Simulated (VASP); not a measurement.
# TiPt (Pm-3m) in VASP: a series of runs

One crystal, TiPt, is run at these levels: PBE; tasks: single point.

Program: VASP 6.6.1. These are calculated values, not measurements. Logs are shortened: lines on timing, memory, paths and dates and some standing lists are left out, and cuts for length are marked.

## 1. The cell of the first run

It takes space group Pm-3m (No. 221, cubic). Conventional cell: a = 3.230 Å, b = 3.230 Å, c = 3.230 Å, α = 90.00°, β = 90.00°, γ = 90.00°. Around Ti (site symmetry m-3m) lie 8 Pt at 2.80 Å. Pt (site symmetry m-3m) has 8 Ti at 2.80 Å as nearest neighbours.

## 2. Single point, PBE (strained and moved within the space group)

INCAR reads:

```
SYSTEM = TiPt
  PREC = Accurate
  ENCUT = 520
  EDIFF = 1E-6
  ISMEAR = 0
  SIGMA = 0.1
  LREAL = .False.
  LASPH = .True.
  NELM = 60
  ALGO = Normal
  ISIF = 2
  LWAVE = .False.
  LCHARG = .True.
  GGA = PE
  LELF = .True.
  LVHAR = .True.
  NBANDS = 18
```

KPOINTS reads:

```
regular mesh
0
Gamma
  14 14 14
  0 0 0
```

POSCAR reads:

```
TiPt
1.0
    3.2298890400      0.0000000000      0.0000000000
    0.0000000000      3.2298890400      0.0000000000
    0.0000000000      0.0000000000      3.2298890400
Ti Pt
1 1
Direct
    0.5000000000      0.5000000000      0.5000000000
    0.0000000000      0.0000000000      0.0000000000
```

Potentials or basis: VASP PAW PBE potentials, release 64 (Ti_sv, Pt).

Run with:

```
cat potpaw_PBE.64/Ti_sv/POTCAR potpaw_PBE.64/Pt/POTCAR > POTCAR
mpirun -np 1 vasp_std > vasp.out
```

OUTCAR:

```text
SYSTEM = TiPt
   PREC = Accurate
   ENCUT = 520
   EDIFF = 1E-6
   ISMEAR = 0
   LREAL = .False.
   LASPH = .True.
   NELM = 60
   ISIF = 2
   GGA = PE

 ion  position               nearest neighbor table
   1  0.500  0.500  0.500-   2 2.80   2 2.80   2 2.80   2 2.80   2 2.80   2 2.80   2 2.80   2 2.80

   2  0.000  0.000  0.000-   1 2.80   1 2.80   1 2.80   1 2.80   1 2.80   1 2.80   1 2.80   1 2.80

  LATTYP: Found a simple cubic cell.
 ALAT       =     3.2298890400

  Lattice vectors:

 A1 = (   3.2298890400,   0.0000000000,   0.0000000000)
 A2 = (   0.0000000000,   3.2298890400,   0.0000000000)
 A3 = (   0.0000000000,   0.0000000000,   3.2298890400)

Analysis of symmetry for initial positions (statically):
=====================================================================
 Subroutine PRICEL returns:
 Original cell was already a primitive cell.

 Routine SETGRP: Setting up the symmetry group for a
 simple cubic supercell.

 Subroutine GETGRP returns: Found 48 space group operations
 (whereof 48 operations were pure point group operations)
 out of a pool of 48 trial point group operations.

The static configuration has the point symmetry O_h .

Analysis of symmetry for dynamics (positions and initial velocities):
=====================================================================
 Subroutine PRICEL returns:
 Original cell was already a primitive cell.

 Routine SETGRP: Setting up the symmetry group for a
 simple cubic supercell.

 Subroutine GETGRP returns: Found 48 space group operations
 (whereof 48 operations were pure point group operations)
 out of a pool of 48 trial point group operations.

The dynamic configuration has the point symmetry O_h .

 Subroutine INISYM returns: Found 48 space group operations
 (whereof 48 operations are pure point group operations),
 and found     1 'primitive' translations

----------------------------------------------------------------------------------------

                                     Primitive cell

  volume of cell :      33.6948

  direct lattice vectors                    reciprocal lattice vectors
     3.229889040  0.000000000  0.000000000     0.309608159  0.000000000  0.000000000
     0.000000000  3.229889040  0.000000000     0.000000000  0.309608159  0.000000000
     0.000000000  0.000000000  3.229889040     0.000000000  0.000000000  0.309608159

  length of vectors
     3.229889040  3.229889040  3.229889040     0.309608159  0.309608159  0.309608159

  position of ions in fractional coordinates (direct lattice)
     0.500000000  0.500000000  0.500000000
     0.000000000  0.000000000  0.000000000

  ion indices of the primitive-cell ions
   primitive index   ion index
                 1           1
                 2           2

----------------------------------------------------------------------------------------

 KPOINTS: regular mesh

Automatic generation of k-mesh.
 Grid dimensions read from file:
 generate k-points for:   14   14   14

 Generating k-lattice:

  Cartesian coordinates                     Fractional coordinates (reciprocal lattice)
     0.022114869  0.000000000  0.000000000     0.071428571  0.000000000  0.000000000
     0.000000000  0.022114869  0.000000000     0.000000000  0.071428571  0.000000000
     0.000000000  0.000000000  0.022114869     0.000000000  0.000000000  0.071428571

  Length of vectors
     0.022114869  0.022114869  0.022114869

  Shift w.r.t. Gamma in fractional coordinates (k-lattice)
     0.000000000  0.000000000  0.000000000

 Subroutine IBZKPT returns following result:
 ===========================================

 Found    120 irreducible k-points:

 Following reciprocal coordinates:
            Coordinates               Weight
  0.000000  0.000000  0.000000      1.000000
  0.071429  0.000000  0.000000      6.000000
  0.142857  0.000000  0.000000      6.000000
  0.214286  0.000000  0.000000      6.000000
  0.285714  0.000000  0.000000      6.000000
  0.357143  0.000000  0.000000      6.000000
[... 16 lines left out ...]
  0.285714  0.214286  0.000000     24.000000
  0.357143  0.214286  0.000000     24.000000
 [... further k-points ...]
   k-points           NKPTS =    120   k-points in BZ     NKDIM =    120   number of bands    NBANDS=     18
   number of dos      NEDOS =    301   number of ions     NIONS =      2
   total plane-waves  NPLWV =  13824
   dimension x,y,z NGX =    24 NGY =   24 NGZ =   24
   dimension x,y,z NGXF=    48 NGYF=   48 NGZF=   48
   ions per type =               1   1
   NGX,Y,Z   is equivalent  to a cutoff of  12.35, 12.35, 12.35 a.u.
   NGXF,Y,Z  is equivalent  to a cutoff of  24.71, 24.71, 24.71 a.u.
 SYSTEM =  TiPt
   PREC   = accura    normal or accurate (medium, high low for compatibility)
   ISTART =      0    job   : 0-new  1-cont  2-samecut
   ICHARG =      2    charge: 1-file 2-atom 10-const
   ISPIN  =      1    spin polarized calculation?
   LNONCOLLINEAR =      F non collinear calculations
   LSORBIT =      F    spin-orbit coupling
   LASPH  =      T    aspherical Exc in radial PAW
   ENCUT  =  520.0 eV  38.22 Ry    6.18 a.u.   6.01  6.01  6.01*2*pi/ulx,y,z
   NELM   =     60;   NELMIN=  2; NELMDL= -5     # of ELM steps
   EDIFF  = 0.1E-05   stopping-criterion for ELM
   LREAL  =      F    real-space projection
[... 7 lines left out ...]
   TEBEG  =    0.0;   TEEND  =   0.0 temperature during run
   PSTRESS=    0.0 pullay stress
   NELECT =      22.0000    total number of electrons
   NUPDOWN=      -1.0000    fix difference up-down
   EMIN   =  10.00;   EMAX   =-10.00  energy-range for DOS
   EFERMI =   0.00;   METHOD = LEGACY
   ISMEAR =     0;   SIGMA  =   0.10  broadening in eV -4-tet -1-fermi 0-gaus
   EFERMI_NEDOS =   21; number of points for ismear=-14 and -15
   IALGO  =     38    algorithm
   IMIX   =      4    mixing-type and parameters
     AMIX     =   0.40;   BMIX     =  1.00
     AMIX_MAG =   1.60;   BMIX_MAG =  1.00
  volume/ion in A,a.u.               =      16.85       113.69
  Fermi-wavevector in a.u.,A,eV,Ry     =   1.420239  2.683863 27.444026  2.017079
  Thomas-Fermi vector in A             =   2.541175
   LORBIT       =      0    0 simple, 1 ext, 2 COOP (PROOUT), +10 PAW based schemes
   GGA     = PE    functional components
   LHFCALC =     F    Hartree Fock is set to
   AEXX    =    0.0000 exact exchange contribution
   IVDW    =     0    specifies the selected vdW correction
   LEPSILON=     F    determine dielectric tensor
   LRPA    =     F    only Hartree local field effects (RPA)
 non-spin polarized calculation
 Gauss-broadening in eV      SIGMA  =   0.10
  energy-cutoff  :      520.00
  volume of cell :       33.69
 maximum number of plane-waves:       928
   NGX = 13   NGY = 13   NGZ = 13

 number of electron      21.9999997 magnetization

 Free energy of the ion-electron system (eV)
  ---------------------------------------------------
  ext. energy  EPLUGINS =         0.00000000
  ---------------------------------------------------
  free energy    TOTEN  =       -15.46504113 eV

  energy without entropy =      -15.44834488  energy(sigma->0) =      -15.45669300

 E-fermi :   9.5683     XC(G=0): -12.2363

 val. band max:        9.5665806347   @ k =   0.3571   0.2857   0.1429
 cond. band min:       9.5768887426   @ k =   0.3571   0.0714   0.0714
 fundamental gap:      0.0103081078
 Fermi energy:         9.5682944997

 k-point     1 :       0.0000    0.0000    0.0000
  band No.  band energies     occupation
      1     -48.1733      2.00000
      2     -24.3261      2.00000
      3     -24.3261      2.00000
      4     -24.3261      2.00000
      5       1.1970      2.00000
      6       4.2803      2.00000
[... 10 lines left out ...]
     17      16.8187      0.00000
     18      16.8187      0.00000

 k-point     2 :       0.0714    0.0000    0.0000
  band No.  band energies     occupation
      1     -48.1727      2.00000
      2     -24.3329      2.00000
      3     -24.3257      2.00000
      4     -24.3257      2.00000
      5       1.2899      2.00000
      6       4.3163      2.00000
[... 10 lines left out ...]
     17      17.0831      0.00000
     18      17.0831      0.00000

 k-point     3 :       0.1429    0.0000    0.0000
  band No.  band energies     occupation
      1     -48.1711      2.00000
      2     -24.3519      2.00000
      3     -24.3247      2.00000
      4     -24.3247      2.00000
      5       1.5621      2.00000
      6       4.4211      2.00000
[... 10 lines left out ...]
     17      17.7933      0.00000
     18      17.7933      0.00000

 k-point     4 :       0.2143    0.0000    0.0000
  band No.  band energies     occupation
      1     -48.1687      2.00000
      2     -24.3794      2.00000
      3     -24.3233      2.00000
      4     -24.3233      2.00000
      5       1.9921      2.00000
      6       4.5848      2.00000
[... 10 lines left out ...]
     17      18.8001      0.00000
     18      18.8001      0.00000

 k-point     5 :       0.2857    0.0000    0.0000
  band No.  band energies     occupation
      1     -48.1660      2.00000
      2     -24.4097      2.00000
      3     -24.3217      2.00000
      4     -24.3217      2.00000
      5       2.5361      2.00000
      6       4.7877      2.00000
[... 10 lines left out ...]
     17      19.9873      0.00000
     18      19.9873      0.00000

 k-point     6 :       0.3571    0.0000    0.0000
  band No.  band energies     occupation
      1     -48.1636      2.00000
      2     -24.4369      2.00000
      3     -24.3203      2.00000
      4     -24.3203      2.00000
      5       3.1123      2.00000
      6       4.9966      2.00000
[... 10 lines left out ...]
     17      21.2651      0.00000
     18      21.2651      0.00000

 k-point     7 :       0.4286    0.0000    0.0000
  band No.  band energies     occupation
      1     -48.1619      2.00000
      2     -24.4556      2.00000
      3     -24.3193      2.00000
      4     -24.3193      2.00000
      5       3.5796      2.00000
      6       5.1616      2.00000
[... 10 lines left out ...]
     17      22.5045      0.00000
     18      22.5045      0.00000

 k-point     8 :       0.5000    0.0000    0.0000
  band No.  band energies     occupation
      1     -48.1613      2.00000
      2     -24.4623      2.00000
      3     -24.3190      2.00000
      4     -24.3190      2.00000
      5       3.7638      2.00000
      6       5.2258      2.00000
[... 10 lines left out ...]
     17      23.2038      0.00000
     18      23.2297      0.00000
[... 229 lines left out ...]
     17      18.9101      0.00000
     18      21.5178      0.00000

 k-point    20 :       0.4286    0.1429    0.0000
  band No.  band energies     occupation
      1     -48.1601      2.00000
      2     -24.4513      2.00000
      3     -24.3421      2.00000
      4     -24.3169      2.00000
      5       3.7719      2.00000
      6       5.1798      2.00000
[... 10 lines left out ...]
     17      19.7204      0.00000
     18      22.2507      0.00000

 k-point    21 :       0.5000    0.1429    0.0000
  band No.  band energies     occupation
      1     -48.1595      2.00000
      2     -24.4578      2.00000
      3     -24.3417      2.00000
      4     -24.3165      2.00000
      5       3.9455      2.00000
      6       5.2254      2.00000
[... 10 lines left out ...]
     17      20.1294      0.00000
     18      21.8494      0.00000

 k-point    22 :       0.2143    0.2143    0.0000
  band No.  band energies     occupation
      1     -48.1643      2.00000
      2     -24.3780      2.00000
      3     -24.3701      2.00000
      4     -24.3196      2.00000
      5       2.6827      2.00000
      6       4.8267      2.00000
[... 10 lines left out ...]
     17      16.2116      0.00000
     18      19.9692      0.00000

 k-point    23 :       0.2857    0.2143    0.0000
  band No.  band energies     occupation
      1     -48.1618      2.00000
      2     -24.4034      2.00000
      3     -24.3705      2.00000
      4     -24.3175      2.00000
      5       3.1231      2.00000
      6       4.9142      2.00000
[... 10 lines left out ...]
     17      16.7088      0.00000
     18      20.8281      0.00000

 k-point    24 :       0.3571    0.2143    0.0000
  band No.  band energies     occupation
      1     -48.1596      2.00000
      2     -24.4290      2.00000
      3     -24.3681      2.00000
      4     -24.3156      2.00000
      5       3.5602      2.00000
      6       4.9418      2.00000
[... 10 lines left out ...]
     17      17.4904      0.00000
     18      21.8474      0.00000

 [... further k-points ...]
[... 5 lines left out ...]
  --------------------------------------------------------------------------------------
  -------------------------------------------------------------------------------------
  Total       -1.6691858     -1.6691858     -1.6691858      0.0000000      0.0000000      0.0000000
  in kB      -79.3692844    -79.3692844    -79.3692844      0.0000000      0.0000000      0.0000000
  external PRESSURE =     -79.3692844 kB  Pullay stress =       0.0000000 kB

 VOLUME and BASIS-vectors are now :
 -----------------------------------------------------------------------------
  energy-cutoff  :      520.00
  volume of cell :       33.69
      direct lattice vectors                 reciprocal lattice vectors
     3.229889040  0.000000000  0.000000000     0.309608159  0.000000000  0.000000000
     0.000000000  3.229889040  0.000000000     0.000000000  0.309608159  0.000000000
     0.000000000  0.000000000  3.229889040     0.000000000  0.000000000  0.309608159

 POSITION                                       TOTAL-FORCE (eV/Angst)
 -----------------------------------------------------------------------------------
      1.61494      1.61494      1.61494         0.000000      0.000000      0.000000
      0.00000      0.00000      0.00000         0.000000      0.000000      0.000000
 -----------------------------------------------------------------------------------
    total drift:                                0.000000      0.000000     -0.000000

  FREE ENERGIE OF THE ION-ELECTRON SYSTEM (eV)
  ---------------------------------------------------
  free  energy   TOTEN  =       -15.4650411331 eV

  energy  without entropy=      -15.4483448756  energy(sigma->0) =      -15.45669300
```

Wall time 49 s (1 thread of Intel Xeon Platinum 8488C (Sapphire Rapids), shared host); peak memory 0.2 GiB.

Results:

* Free energy: -15.4650 eV
* Pressure: -7.9 GPa
* Band gap on the k mesh: none (metal or under the smearing width)

Spin-orbit coupling is left out, which matters for the levels of Pt.

## 3. Single point, PBE (strained and moved within a subgroup)

INCAR reads:

```
ALGO = Normal ; EDIFF = 1E-6
ENCUT = 520 ; GGA = PE
ISIF = 2 ; ISMEAR = 0
LASPH = T ; LCHARG = F
LREAL = F ; LWAVE = F
NBANDS = 18 ; NELM = 60
PREC = Accurate ; SIGMA = 0.1
```

KPOINTS reads:

```
k-points
0
Gamma
  12 12 12
```

POSCAR reads:

```
TiPt
1.0
    3.1967560800     -0.1915200000      0.1915200000
   -0.1915200000      3.1967560800     -0.1915200000
    0.1915200000     -0.1915200000      3.1967560800
Ti Pt
1 1
Direct
    0.5000000000      0.5000000000      0.5000000000
    0.0000000000      0.0000000000      0.0000000000
```

Potentials or basis: VASP PAW PBE potentials, release 64 (Ti_sv, Pt).

Run with:

```
cat potpaw_PBE.64/Ti_sv/POTCAR potpaw_PBE.64/Pt/POTCAR > POTCAR
mpirun -np 1 vasp_std > vasp.out
```

Run time: 43 s. Hardware: 1 thread of Intel Xeon Platinum 8488C (Sapphire Rapids), shared host; peak memory 0.23 GiB.

It converged, with:

```yaml
Free_energy: -15.3545 eV
Pressure: 2.3 GPa
Band_gap_on_the_k_mesh: none (metal or under the smearing width)
```

Stress tensor (GPa, compression positive):
```
 2.26  3.86 -3.86
 3.86  2.26  3.86
-3.86  3.86  2.26
```

Levels at points of the mesh, in eV from the Fermi level:
```
           k point  band 7  band 8  band 9  band 10  band 11  band 12  band 13  band 14  band 15  band 16
(0.00, 0.00, 0.00)   -5.57   -3.68   -3.68    -2.36     0.95     0.95     1.53     2.71     2.71     7.47
(0.50, 0.00, 0.00)   -3.73   -3.45   -3.27    -2.56    -1.01    -0.77     0.17     0.39     1.24     2.73
(0.50, 0.50, 0.00)   -4.39   -4.15   -1.64    -0.86    -0.57     1.01     1.24     2.04     2.11     2.84
(0.50, 0.50, 0.50)   -4.55   -2.33   -1.62    -1.62    -1.59    -1.59     2.11     2.11     3.28     6.54
```

The run has no spin-orbit coupling, so splittings on Pt are missing.
